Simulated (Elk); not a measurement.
## Band table of LaMg

```
cell (Å)
  3.9650 0.0000 0.0000
  0.0000 3.9650 0.0000
  0.0000 0.0000 3.9650
atom  nuclear charge  fractional position
  1  57.00  0.5000 0.5000 0.5000
  2  12.00  0.0000 0.0000 0.0000
```

The cell is entry 9008820 of the Crystallography Open Database, unrelaxed.

All numbers are LDA results (scalar-relativistic) from Elk 11.2.3 (with local patches), with a Γ-centred 8×8×8 k mesh, Fermi–Dirac smearing of 0.054 eV, R·Kmax = 7.5, lmax = 8, sphere radii La 3.08, Mg 2.42 bohr, no spin polarisation. Methods: all-electron APW+lo with Dirac cores.

This run: 0.49 electrons a cell added on a uniform background.

Spin–orbit coupling is left out of the bands (the Dirac cores keep it), which matters for the heavy atoms. Elk's basis wasn't converged run by run.

Path points, in fractions of the reciprocal vectors: Γ (0.000, 0.000, 0.000), X (0.000, 0.500, 0.000), M (0.500, 0.500, 0.000), R (0.500, 0.500, 0.500). The distance column jumps between branches of the path. Levels in eV from the Fermi level; bands 6 to 22, counted from the lowest band of the run. The gap is zero.

```
# k(1/Å) point b6 b7 b8 b9 b10 b11 b12 b13 b14 b15 b16 b17 b18 b19 b20 b21 b22
0.000 Γ -16.38 -16.38 -16.38 -5.04 -0.73 -0.73 1.52 1.52 1.52 1.61 1.61 1.61 1.79 3.56 3.56 3.56 4.94
0.158 - -16.43 -16.37 -16.37 -4.90 -0.67 -0.66 1.46 1.51 1.51 1.59 1.61 1.61 1.78 3.15 3.15 3.60 4.61
0.317 - -16.56 -16.36 -16.36 -4.51 -0.58 -0.51 1.34 1.47 1.47 1.54 1.61 1.61 1.76 2.53 2.53 3.70 4.19
0.475 - -16.72 -16.35 -16.35 -3.93 -0.87 -0.29 1.35 1.35 1.35 1.44 1.62 1.62 1.73 2.10 2.10 3.82 4.26
0.634 - -16.85 -16.34 -16.34 -3.21 -1.56 -0.06 1.18 1.18 1.32 1.46 1.62 1.62 1.71 1.93 1.93 3.92 4.84
0.792 X -16.89 -16.33 -16.33 -2.50 -2.28 0.05 1.10 1.10 1.26 1.52 1.62 1.62 1.70 1.89 1.89 3.96 5.29
0.951 - -16.88 -16.38 -16.33 -2.35 -2.34 0.15 0.76 1.14 1.52 1.56 1.60 1.63 1.71 1.89 1.89 3.68 5.29
1.109 - -16.86 -16.50 -16.31 -2.55 -1.91 0.43 0.47 1.24 1.53 1.53 1.64 1.72 1.80 1.89 1.89 3.09 5.24
1.268 - -16.84 -16.65 -16.30 -2.80 -1.32 0.36 0.70 1.38 1.46 1.55 1.67 1.74 1.89 1.91 1.93 2.52 5.16
1.426 - -16.82 -16.76 -16.29 -3.01 -0.71 0.35 0.60 1.48 1.52 1.56 1.73 1.79 1.89 1.98 2.00 2.11 5.19
1.585 M -16.81 -16.81 -16.28 -3.09 -0.33 0.36 0.36 1.51 1.56 1.56 1.82 1.82 1.86 1.90 2.02 2.02 5.28
1.771 - -16.79 -16.78 -16.29 -3.00 -0.79 0.35 0.67 1.47 1.52 1.53 1.72 1.75 1.96 1.99 2.03 2.05 5.14
1.958 - -16.72 -16.71 -16.31 -3.01 -1.17 0.25 0.88 1.42 1.43 1.46 1.66 1.72 1.85 1.97 2.18 2.34 4.93
2.145 - -16.62 -16.60 -16.33 -3.59 -0.81 -0.01 0.77 1.42 1.43 1.46 1.63 1.72 1.74 2.03 2.36 2.72 4.82
2.332 - -16.51 -16.49 -16.36 -4.32 -0.52 -0.35 0.98 1.47 1.47 1.54 1.61 1.66 1.74 2.29 2.67 3.11 4.84
2.518 - -16.42 -16.41 -16.37 -4.85 -0.65 -0.62 1.41 1.51 1.52 1.59 1.61 1.62 1.77 2.98 3.16 3.44 4.90
2.705 Γ -16.38 -16.38 -16.38 -5.04 -0.73 -0.73 1.52 1.52 1.52 1.61 1.61 1.61 1.79 3.56 3.56 3.56 4.94
2.901 - -16.41 -16.40 -16.40 -4.83 -0.62 -0.62 1.41 1.50 1.50 1.60 1.60 1.62 1.77 2.97 3.23 3.23 5.19
3.097 - -16.47 -16.45 -16.45 -4.25 -0.36 -0.36 0.98 1.32 1.32 1.65 1.65 1.65 1.73 2.36 2.63 2.63 5.69
3.293 - -16.56 -16.53 -16.53 -3.47 -0.22 -0.22 0.56 1.09 1.09 1.66 1.70 1.74 1.74 2.15 2.26 2.26 6.04
3.489 - -16.63 -16.61 -16.61 -2.81 -0.62 -0.62 0.71 1.29 1.29 1.53 1.74 1.84 1.84 2.14 2.28 2.28 4.97
3.685 - -16.69 -16.68 -16.68 -2.38 -1.18 -1.18 1.06 1.43 1.51 1.51 1.79 1.85 1.85 2.57 2.88 2.88 3.63
3.881 - -16.73 -16.72 -16.72 -1.98 -1.58 -1.58 0.45 1.59 1.59 1.59 1.82 1.83 1.83 2.90 3.85 3.87 3.87
4.078 R -16.74 -16.74 -16.74 -1.72 -1.72 -1.72 0.00 1.61 1.61 1.61 1.83 1.83 1.83 2.73 4.72 4.72 4.72
4.264 - -16.75 -16.72 -16.71 -1.98 -1.61 -1.55 0.41 1.58 1.59 1.60 1.82 1.83 1.84 2.88 3.72 3.75 4.45
4.451 - -16.77 -16.65 -16.64 -2.35 -1.30 -1.15 1.06 1.39 1.49 1.59 1.81 1.81 1.86 2.54 2.70 3.45 3.80
4.638 - -16.81 -16.55 -16.54 -2.53 -1.06 -0.80 1.09 1.15 1.43 1.56 1.77 1.79 1.87 2.08 2.28 2.92 4.70
4.825 - -16.85 -16.45 -16.44 -2.51 -1.68 -0.15 0.60 1.37 1.53 1.56 1.70 1.72 1.87 1.92 2.10 2.72 5.39
5.011 - -16.88 -16.36 -16.36 -2.37 -2.28 0.19 0.56 1.33 1.53 1.56 1.58 1.65 1.72 1.89 1.90 3.55 5.30
5.198 X -16.89 -16.33 -16.33 -2.50 -2.28 0.05 1.10 1.10 1.26 1.52 1.62 1.62 1.70 1.89 1.89 3.96 5.29
6.319 R -16.74 -16.74 -16.74 -1.72 -1.72 -1.72 0.00 1.61 1.61 1.61 1.83 1.83 1.83 2.73 4.72 4.72 4.72
6.517 - -16.75 -16.75 -16.68 -2.07 -1.52 -1.52 0.44 1.55 1.60 1.60 1.82 1.82 1.83 2.90 3.23 4.41 4.41
6.715 - -16.77 -16.77 -16.52 -2.60 -0.98 -0.98 1.01 1.09 1.59 1.59 1.82 1.82 1.85 2.09 3.55 3.63 3.63
6.913 - -16.80 -16.80 -16.35 -2.97 -0.19 -0.19 0.05 1.42 1.57 1.57 1.81 1.81 1.86 1.92 2.66 2.66 4.82
7.111 M -16.81 -16.81 -16.28 -3.09 -0.33 0.36 0.36 1.51 1.56 1.56 1.82 1.82 1.86 1.90 2.02 2.02 5.28
```

Run time: the Elk run behind this (2 atoms in its input) took 16 s of wall time on one thread of Arm Neoverse V2. The command was `OMP_NUM_THREADS=1 elk`. The host was shared with other jobs.
